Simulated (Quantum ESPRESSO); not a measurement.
# Sn2Pt (Fm-3m) in Quantum ESPRESSO: a series of runs

Runs on Sn2Pt. Level: r2SCAN. Tasks: single point, equation of state.

All numbers are computed with Quantum ESPRESSO 7.5; they aren't measurements. Logs are shortened: lines on timing, memory, paths and dates and some standing lists are left out, and cuts for length are marked.

## (1) Starting point

Symmetry: Fm-3m, No. 225, cubic system. Conventional cell: a = 6.425 Å, b = 6.425 Å, c = 6.425 Å, α = 90.00°, β = 90.00°, γ = 90.00°. Pt (site symmetry m-3m) has 8 Sn at 2.78 Å as nearest neighbours. Sn (site symmetry -43m) is surrounded by 4 Pt at 2.78 Å.

## (2) Single point, r2SCAN, 20.78 Å³/atom

Contents of pw.in:

```
&CONTROL
  calculation = 'scf'
  prefix = 'pwscf'
  outdir = './tmp'
  pseudo_dir = './pseudo'
  tprnfor = .true.
  tstress = .true.
  disk_io = 'nowf'
/
&SYSTEM
  ibrav = 0
  nat = 3
  ntyp = 2
  ecutwfc = 70
  nbnd = 32
  input_dft = 'r2scan'
  occupations = 'smearing'
  smearing = 'fd'
  degauss = 0.00367493
  nosym = .true.
  nr1 = 48
  nr2 = 48
  nr3 = 48
/
&ELECTRONS
  conv_thr = 1d-08
  electron_maxstep = 120
  mixing_beta = 0.5
/
ATOMIC_SPECIES
Pt   195.0840 Pt_ONCV_PBE-1.2.upf
Sn   118.7100 Sn_ONCV_PBE-1.2.upf
CELL_PARAMETERS angstrom
   0.0000000000    3.1469203742    3.1469203742
   3.1469203742    0.0000000000    3.1469203742
   3.1469203742    3.1469203742    0.0000000000
ATOMIC_POSITIONS crystal
Pt     0.0000000000    0.0000000000    0.0000000000
Sn     0.7500000000    0.7500000000    0.7500000000
Sn     0.2500000000    0.2500000000    0.2500000000
K_POINTS automatic
4 4 4 0 0 0
```

Potentials or basis: SG15 PBE 1.2.

Launch:

```
OMP_NUM_THREADS=1 mpirun -n 2 pw.x -nk 2 -in pw.in > pw.out
```

pw.out:

```text
This program is part of the open-source Quantum ESPRESSO suite
     for quantum simulation of materials; please cite
         "P. Giannozzi et al., J. Phys.:Condens. Matter 21 395502 (2009);
         "P. Giannozzi et al., J. Phys.:Condens. Matter 29 465901 (2017);
         "P. Giannozzi et al., J. Chem. Phys. 152 154105 (2020);
     in publications or presentations arising from this work. More details at

     IMPORTANT: XC functional enforced from input :
     Exchange-correlation= R2SCAN
                           (   0   0   0   0   0 497 498)
     Any further DFT definition will be discarded
     Please, verify this is what you really want

     K-points division:     npool     =       2
     Subspace diagonalization in iterative solution of the eigenvalue problem:
     a serial algorithm will be used

     G-vector sticks info
     --------------------
     sticks:   dense  smooth     PW     G-vecs:    dense   smooth      PW
     Sum        1369    1369    397                33319    33319    5209

     Using Slab Decomposition

     bravais-lattice index     =            0
     lattice parameter (alat)  =       8.4101  a.u.
     unit-cell volume          =     420.6141 (a.u.)^3
     number of atoms/cell      =            3
     number of atomic types    =            2
     number of electrons       =        46.00
     number of Kohn-Sham states=           32
     kinetic-energy cutoff     =      70.0000  Ry
     charge density cutoff     =     280.0000  Ry
     scf convergence threshold =      1.0E-08
     mixing beta               =       0.5000
     number of iterations used =            8  plain     mixing
     Exchange-correlation= R2SCAN
                           (   0   0   0   0   0 497 498)

     celldm(1)=   8.410070  celldm(2)=   0.000000  celldm(3)=   0.000000
     celldm(4)=   0.000000  celldm(5)=   0.000000  celldm(6)=   0.000000

     crystal axes: (cart. coord. in units of alat)
               a(1) = (   0.000000   0.707107   0.707107 )
               a(2) = (   0.707107   0.000000   0.707107 )
               a(3) = (   0.707107   0.707107   0.000000 )

     reciprocal axes: (cart. coord. in units 2 pi/alat)
               b(1) = ( -0.707107  0.707107  0.707107 )
               b(2) = (  0.707107 -0.707107  0.707107 )
               b(3) = (  0.707107  0.707107 -0.707107 )

     PseudoPot. # 1 for Pt read from file:
     Pt_ONCV_PBE-1.2.upf
     Pseudo is Norm-conserving, Zval = 18.0
     Generated using ONCVPSP code by D. R. Hamann
     Using radial grid of  602 points,  8 beta functions with:
                l(1) =   0
                l(2) =   0
                l(3) =   1
                l(4) =   1
                l(5) =   2
                l(6) =   2
                l(7) =   3
                l(8) =   3

     PseudoPot. # 2 for Sn read from file:
     Sn_ONCV_PBE-1.2.upf
     Pseudo is Norm-conserving, Zval = 14.0
     Generated using ONCVPSP code by D. R. Hamann
     Using radial grid of  602 points,  6 beta functions with:
                l(1) =   0
                l(2) =   0
                l(3) =   1
                l(4) =   1
                l(5) =   2
                l(6) =   2

     atomic species   valence    mass     pseudopotential
     Pt               18.00   195.08400     Pt( 1.00)
     Sn               14.00   118.71000     Sn( 1.00)

     No symmetry found

   Cartesian axes

     site n.     atom                  positions (alat units)
         1        Pt     tau(   1) = (   0.0000000   0.0000000   0.0000000  )
         2        Sn     tau(   2) = (   1.0606602   1.0606602   1.0606602  )
         3        Sn     tau(   3) = (   0.3535534   0.3535534   0.3535534  )

     number of k points=    36  Fermi-Dirac smearing, width (Ry)=  0.0037
                       cart. coord. in units 2pi/alat
        k(    1) = (   0.0000000   0.0000000   0.0000000), wk =   0.0312500
        k(    2) = (   0.1767767   0.1767767  -0.1767767), wk =   0.0625000
        k(    3) = (  -0.3535534  -0.3535534   0.3535534), wk =   0.0312500
        k(    4) = (   0.1767767  -0.1767767   0.1767767), wk =   0.0625000
        k(    5) = (   0.3535534   0.0000000   0.0000000), wk =   0.0625000
        k(    6) = (  -0.1767767  -0.5303301   0.5303301), wk =   0.0625000
[... 28 lines left out ...]
        k(   35) = (   0.1767767   0.1767767  -0.8838835), wk =   0.0625000
        k(   36) = (  -0.3535534  -0.3535534  -0.3535534), wk =   0.0312500

     Dense  grid:    33319 G-vectors     FFT dimensions: (  48,  48,  48)

     WARNING: libxc functional with ID  497 depends
      on external parameters: check the user_guide of
      QE if you need to modify them or to check their
      default values.

     WARNING: libxc functional with ID  498 depends
      on external parameters: check the user_guide of
      QE if you need to modify them or to check their
      default values.

     Initial potential from superposition of free atoms

     starting charge      45.7998, renormalised to      46.0000
     Starting wfcs are random

     Self-consistent Calculation

     iteration #  1     ecut=    70.00 Ry     beta= 0.50
     Davidson diagonalization with overlap
     ethr =  1.00E-02,  avg # of iterations =  9.5

     total energy              =    -482.26531527 Ry
     estimated scf accuracy    <      38.96287526 Ry

     iteration #  2     ecut=    70.00 Ry     beta= 0.50
     Davidson diagonalization with overlap
     ethr =  1.00E-02,  avg # of iterations =  1.0

     total energy              =    -482.51473486 Ry
     estimated scf accuracy    <      11.79330750 Ry

     iteration #  3     ecut=    70.00 Ry     beta= 0.50
     Davidson diagonalization with overlap
     ethr =  1.00E-02,  avg # of iterations =  1.0

     total energy              =    -482.51393642 Ry
     estimated scf accuracy    <       0.47113612 Ry

     iteration #  4     ecut=    70.00 Ry     beta= 0.50
     Davidson diagonalization with overlap
     ethr =  1.02E-03,  avg # of iterations =  1.2

     total energy              =    -482.53405028 Ry
     estimated scf accuracy    <       0.00531022 Ry

     iteration #  5     ecut=    70.00 Ry     beta= 0.50
     Davidson diagonalization with overlap
     ethr =  1.15E-05,  avg # of iterations =  5.1

     total energy              =    -482.53478385 Ry
     estimated scf accuracy    <       0.00133926 Ry

     iteration #  6     ecut=    70.00 Ry     beta= 0.50
     Davidson diagonalization with overlap
     ethr =  2.91E-06,  avg # of iterations =  1.6

     total energy              =    -482.53482334 Ry
     estimated scf accuracy    <       0.00010192 Ry

     iteration #  7     ecut=    70.00 Ry     beta= 0.50
     Davidson diagonalization with overlap
     ethr =  2.22E-07,  avg # of iterations =  1.7

     total energy              =    -482.53482795 Ry
     estimated scf accuracy    <       0.00000501 Ry

     iteration #  8     ecut=    70.00 Ry     beta= 0.50
     Davidson diagonalization with overlap
     ethr =  1.09E-08,  avg # of iterations =  2.3

     total energy              =    -482.53482860 Ry
     estimated scf accuracy    <       0.00000017 Ry

     iteration #  9     ecut=    70.00 Ry     beta= 0.50
     Davidson diagonalization with overlap
     ethr =  3.59E-10,  avg # of iterations =  3.6

     total energy              =    -482.53482865 Ry
     estimated scf accuracy    <       0.00000006 Ry

     iteration # 10     ecut=    70.00 Ry     beta= 0.50
     Davidson diagonalization with overlap
     ethr =  1.29E-10,  avg # of iterations =  1.1

     End of self-consistent calculation

          k = 0.0000 0.0000 0.0000 (  4111 PWs)   bands (ev):

   -84.9242 -37.9631 -37.9631 -37.9631  -4.6298  -4.6298  -4.4887  -4.4887
    -4.4887  -4.2819  -4.2819  -4.2819  -4.1150  -4.1150   4.3462  11.3516
    11.3516  11.3516  13.2459  13.2459  14.3453  20.0972  20.0972  20.0972
    20.3262  20.3262  20.3262  21.8224  21.8224  21.8224  22.3009  25.7076

          k = 0.1768 0.1768-0.1768 (  4173 PWs)   bands (ev):

   -84.9242 -37.9635 -37.9631 -37.9631  -4.5561  -4.5561  -4.4756  -4.4574
    -4.4574  -4.3104  -4.3104  -4.3044  -4.1933  -4.1933   5.1483   9.8277
    11.6683  11.6683  13.1340  13.1340  14.7380  16.8153  17.9272  17.9272
    19.8642  20.7050  20.7050  22.4552  23.6945  23.6945  27.8582  28.7809

          k =-0.3536-0.3536 0.3536 (  4164 PWs)   bands (ev):

   -84.9242 -37.9640 -37.9632 -37.9632  -4.4174  -4.3892  -4.3892  -4.3847
    -4.3847  -4.3798  -4.3798  -4.3733  -4.3651  -4.3651   6.7978   7.9973
    11.9096  11.9096  12.7925  13.3011  13.3011  16.5621  16.5622  18.2302
    18.5937  20.5300  20.5300  26.1531  26.1893  26.1893  26.2767  29.4872

          k = 0.1768-0.1768 0.1768 (  4173 PWs)   bands (ev):

   -84.9242 -37.9635 -37.9631 -37.9631  -4.5561  -4.5561  -4.4756  -4.4574
    -4.4574  -4.3104  -4.3104  -4.3044  -4.1933  -4.1933   5.1483   9.8277
    11.6683  11.6683  13.1340  13.1340  14.7380  16.8153  17.9272  17.9272
    19.8642  20.7050  20.7050  22.4552  23.6945  23.6945  27.8582  28.7809

          k = 0.3536 0.0000 0.0000 (  4168 PWs)   bands (ev):

   -84.9242 -37.9636 -37.9632 -37.9632  -4.6147  -4.5157  -4.4763  -4.4369
    -4.4369  -4.3259  -4.3259  -4.2941  -4.2701  -4.1184   5.4386   9.8819
    11.7389  11.7389  12.5153  13.2934  15.4367  16.1381  16.1491  16.1491
    20.1836  21.9240  22.6847  22.6847  25.6962  25.6962  26.0447  27.3463

          k =-0.1768-0.5303 0.5303 (  4165 PWs)   bands (ev):

   -84.9242 -37.9639 -37.9634 -37.9632  -4.5385  -4.4915  -4.4360  -4.3872
    -4.3858  -4.3793  -4.3731  -4.3355  -4.2991  -4.1995   7.1165   8.6465
    11.3375  12.2001  12.2081  13.1282  13.2426  14.7012  15.1753  17.7915
    21.5842  21.7519  22.4187  23.3371  26.6644  27.2784  28.2878  29.3058

          k = 0.0000-0.3536 0.3536 (  4163 PWs)   bands (ev):

   -84.9242 -37.9637 -37.9634 -37.9632  -4.5393  -4.4632  -4.4313  -4.3915
    -4.3847  -4.3813  -4.3721  -4.3301  -4.3173  -4.2138   6.4125   8.9699
    11.4260  12.2629  12.7467  12.8621  13.5745  14.4075  16.7672  18.7270
    19.5388  21.1048  22.5459  23.8272  24.4183  26.0781  28.0996  28.8047
[... 164 lines left out ...]
   -84.9242 -37.9637 -37.9634 -37.9632  -4.5393  -4.4632  -4.4313  -4.3915
    -4.3847  -4.3813  -4.3721  -4.3301  -4.3173  -4.2138   6.4125   8.9699
    11.4260  12.2629  12.7467  12.8621  13.5745  14.4075  16.7672  18.7270
    19.5388  21.1048  22.5459  23.8272  24.4183  26.0781  28.0996  28.8047

          k = 0.1768-0.8839 0.1768 (  4165 PWs)   bands (ev):

   -84.9242 -37.9639 -37.9634 -37.9632  -4.5385  -4.4915  -4.4360  -4.3872
    -4.3858  -4.3793  -4.3731  -4.3355  -4.2991  -4.1995   7.1165   8.6465
    11.3375  12.2001  12.2081  13.1282  13.2426  14.7012  15.1753  17.7915
    21.5842  21.7519  22.4187  23.3371  26.6644  27.2784  28.2878  29.3058

          k = 0.3536-0.7071 0.0000 (  4156 PWs)   bands (ev):

   -84.9242 -37.9637 -37.9637 -37.9633  -4.5122  -4.5122  -4.4745  -4.4402
    -4.3766  -4.3766  -4.3386  -4.3098  -4.2432  -4.2432   8.4216   8.4216
    10.3458  11.2487  12.9680  13.2164  13.2164  13.3683  14.8379  19.8400
    19.8400  22.2434  22.9509  24.4146  26.6584  28.4513  28.4513  29.7038

          k = 0.0000 0.0000-0.7071 (  4184 PWs)   bands (ev):

   -84.9242 -37.9641 -37.9633 -37.9633  -4.5996  -4.5420  -4.4647  -4.3838
    -4.3838  -4.3702  -4.3702  -4.3223  -4.2637  -4.1217   7.9620   9.0948
     9.6293  12.9543  12.9543  13.3425  13.4061  13.5161  13.5161  16.8941
    19.8210  25.2522  25.2522  25.6199  27.1669  28.3199  28.6953  28.8989

          k = 0.1768 0.1768-0.8839 (  4165 PWs)   bands (ev):

   -84.9242 -37.9639 -37.9634 -37.9632  -4.5385  -4.4915  -4.4360  -4.3872
    -4.3858  -4.3793  -4.3731  -4.3355  -4.2991  -4.1995   7.1165   8.6465
    11.3375  12.2001  12.2081  13.1282  13.2426  14.7012  15.1753  17.7915
    21.5842  21.7519  22.4187  23.3371  26.6644  27.2784  28.2878  29.3058

          k =-0.3536-0.3536-0.3536 (  4164 PWs)   bands (ev):

   -84.9242 -37.9640 -37.9632 -37.9632  -4.4174  -4.3892  -4.3892  -4.3847
    -4.3847  -4.3798  -4.3798  -4.3733  -4.3651  -4.3651   6.7978   7.9973
    11.9096  11.9096  12.7925  13.3011  13.3011  16.5621  16.5621  18.2302
    18.5937  20.5300  20.5300  26.1531  26.1893  26.1893  26.2767  29.4872

     the Fermi energy is    17.6324 ev

!    total energy              =    -482.53482865 Ry
     estimated scf accuracy    <          6.1E-09 Ry
     smearing contrib. (-TS)   =      -0.00049626 Ry
     internal energy E=F+TS    =    -482.53433239 Ry

     The total energy is F=E-TS. E is the sum of the following terms:
     one-electron contribution =    -153.55604633 Ry
     hartree contribution      =     102.50309568 Ry
     xc contribution           =     -51.59013025 Ry
     ewald contribution        =    -379.89125149 Ry

     convergence has been achieved in  10 iterations

     Forces acting on atoms (cartesian axes, Ry/au):

     atom    1 type  1   force =     0.00000053    0.00000019   -0.00000072
     atom    2 type  2   force =    -0.00000356   -0.00001227   -0.00000498
     atom    3 type  2   force =     0.00000303    0.00001208    0.00000571

     Total force =     0.000019     Total SCF correction =     0.000018
     SCF correction compared to forces is large: reduce conv_thr to get better values

     Computing stress (Cartesian axis) and pressure

          total   stress  (Ry/bohr**3)                   (kbar)     P=      105.37
   0.00071632  -0.00000000  -0.00000001          105.37       -0.00       -0.00
  -0.00000000   0.00071632   0.00000000           -0.00      105.37        0.00
  -0.00000001   0.00000000   0.00071632           -0.00        0.00      105.37

=------------------------------------------------------------------------------=
   JOB DONE.
=------------------------------------------------------------------------------=
```

Run time: 2.8 min. Hardware: 2 MPI ranks of Arm Neoverse V1, shared host; peak memory 0.28 GiB.

Results:

```
Free energy            : -6565.2208 eV
Pressure               : 10.5 GPa
Band gap on the k mesh : none (metal or under the smearing width)
```

Caveat: the k mesh is coarse (spacing up to 0.43 Å⁻¹), so the values aren't converged; the potentials were made for another functional, which shifts forces and pressure.

[end of part 1 of 2]
